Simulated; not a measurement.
**ZnO: the effect of functional**

ZnO:

```
Zn O
1.0
     3.28797    0.00000    0.00000
    -1.64398    2.84746    0.00000
     0.00000    0.00000    7.13044
Zn O
2 2
Direct
  0.00000 0.00000 0.25000
  0.00000 0.00000 0.75000
  0.66667 0.33333 0.75000
  0.33333 0.66667 0.25000
```

Measurements of this composition are mostly on another form, of space group No. 186.

Alike in all runs:

* Program: an electronic-structure code
* Task: band structure
* Potentials or basis: all-electron LAPW, scalar-relativistic
* Cutoff: 431 eV (chosen from the basis error)
* Basis error allowed: 0.002 eV/atom
* k mesh: 9 × 9 × 4
* Occupations: fermi-dirac, width 0.05 eV
* Spin: no spin polarisation

```tsv
functional	gap on the mesh (eV)	pressure (GPa)
LDA	0.76	-8.1
PBEsol	0.77	-4.5
r2SCAN	?	?
```

Problem. What does the run with functional r2SCAN give?

Solution. gap on the mesh 1.15 eV; pressure -4.4 GPa.

Wall-clock times with 4 atoms in the input: LDA band structure, 34 s; PBEsol band structure, 35 s; r2SCAN band structure, 37 s. They ran on 2 threads of Arm Neoverse V1. This isn't a like-for-like benchmark. The hosts were shared with other jobs. The program was a development build.
